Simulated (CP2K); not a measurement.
AlAs in CP2K: the effect of functional

AlAs:

```
CELL_PARAMETERS angstrom
4.00279 0.00000 0.00000
2.00140 3.46652 0.00000
2.00140 1.15551 3.26826
ATOMIC_POSITIONS crystal
As 0.75000 0.75000 0.75000
Al 0.00000 0.00000 0.00000
```

Alike in all runs:

| Item | Value |
| --- | --- |
| Program | CP2K 2026.2 |
| Task | atomic charges |
| Potentials or basis | POTENTIAL_UZH As GTH-PBE-q5, Al GTH-PBE-q3; TZVP-MOLOPT-PBE-GTH basis |
| Density cutoff | 9184 eV |
| k mesh | 8 × 8 × 8 |
| Occupations | fermi-dirac, width 0.05 eV |
| Spin | no spin polarisation |

```tsv
functional	gap on the mesh (eV)	pressure (GPa)
LDA	1.27	2.5
PBEsol	1.29	2.4
OLYP	?	?
HLE16	2.40	-7.4
PW91	1.48	2.8
MS2	2.01	1.1
```

**Question.** What does the run with functional OLYP give?

**Answer.** gap on the mesh 1.75 eV; pressure 2.3 GPa.

Caveats: the potentials were made for another functional, which shifts forces and pressure; the basis of atomic orbitals isn't converged, which shifts pressures, moduli and gaps; the potentials were made for a functional far from this one (some runs).

A k mesh can miss the band edges.

Runs at the PBE level aren't shown here.

Run times: 6 timed runs behind this (inputs of 2 atoms) took 31 to 78 s of wall time each (median 37 s), on one thread of Arm Neoverse V1. Launch command: `OMP_NUM_THREADS=1 cp2k.psmp -i alas_charges.inp -o alas_charges.out`. The hosts were shared, so the times are rough.
